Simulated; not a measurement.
TiRh:

```
Rh Ti
1.0
     2.98800    0.00000    0.00000
     0.00000    2.98800    0.00000
     0.00000    0.00000    3.35000
Rh Ti
1 1
Direct
  0.00000 0.00000 0.00000
  0.50000 0.50000 0.50000
```

```yaml
Program: an electronic-structure code
Task: relaxation of cell and atoms
Functional: PBEsol
Potentials_or_basis: all-electron LAPW, scalar-relativistic
Basis_error_allowed: 0.001 eV/atom
k_mesh: 9 × 9 × 8
Occupations: fermi-dirac, width 0.05 eV
Spin: no spin polarisation
```

At the start: volume 14.95 Å³/atom.

**Question.** Where does the relaxation end?

**Answer.** Over 6 steps the energy falls by 14.3 meV/atom and the volume is 14.44 Å³/atom (-3.4 %); space group P4/mmm (No. 123, to 0.05 Å).

The path:
```tsv
step	energy change (eV)	largest force (eV/Å)	volume (Å³)
1	0.0000	0.0000	29.91
2	-0.0076	0.0000	27.96
3	-0.0283	0.0000	28.93
4	-0.0285	0.0000	28.89
5	-0.0286	0.0000	28.89
6	-0.0286	0.0000	28.89
```

Final structure:
```
CELL_PARAMETERS angstrom
2.92222 0.00000 0.00000
0.00000 2.92222 0.00000
0.00000 0.00000 3.38276
ATOMIC_POSITIONS crystal
Rh 0.00000 0.00000 0.00000
Ti 0.50000 0.50000 0.50000
```

Run time: the PBEsol cell relaxation behind this (2 atoms in its input) took 2.4 min on one thread of Intel Xeon at 2.5 GHz (Skylake/Cascade Lake), with a peak memory of 0.44 GiB. The host was shared, so the time is rough. The program was a development build.
